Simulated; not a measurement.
WB: pressure against volume

WB, I4_1/amd, a = 3.142 Å, c = 16.988 Å. The structure is a COD entry; whether it is the stable form wasn't checked. The program: PBE, PAW, 420 eV, Γ-centred 16×16×16 mesh on 8 atoms, Gaussian smearing 0.10 eV; no spin polarisation. Shape and atoms are relaxed at each volume; pressure is positive in compression.

| V (Å³/atom) | P (GPa) |
| --- | --- |
| 9.227 | ? |
| 9.541 | 39.22 |
| 9.856 | 24.05 |
| 10.170 | 11.08 |
| 10.485 | -0.01 |
| 10.799 | -9.49 |
| 11.114 | -17.57 |
| 11.533 | -26.51 |

Take V0 = 10.485 Å³/atom, count pressures from its P0 = -0.01 GPa, fit the third-order Birch–Murnaghan form to the other rows, and predict the missing pressure.

With the Eulerian strain f = ½[(V0/V)^(2/3) − 1] and y = (P − P0)/[3f(1 + 2f)^(5/2)], the form is the line y = B0 + 1.5 B0 (B0′ − 4) f. Rows (f, y): 0.03246, 344.2; 0.02105, 343.7; 0.01027, 342.1; -0.00974, 340.8; -0.01905, 338.6; -0.03077, 336.5. Means f = 0.0007033, y = 340.98; Σ(Δf)² = 0.003004, ΣΔfΔy = 0.3582; the slope is their ratio. y = 340.9 + 119.3 f GPa, so B0 = 340.9 GPa and B0′ = 4 + 2 × (119.3)/(3 × 340.9) = 4.23. At V = 9.227, f = 0.04447, y = 346.21 and P = 57.14 GPa. The run gave 56.99 GPa, so the fit is 0.15 GPa too high, a small miss on the scale of the series.

Spin–orbit coupling is left out, which can shift energies with elements as heavy as these.

Cost: 8 runs of about 32 core-minutes in all, on Arm Neoverse V2 (shared hosts).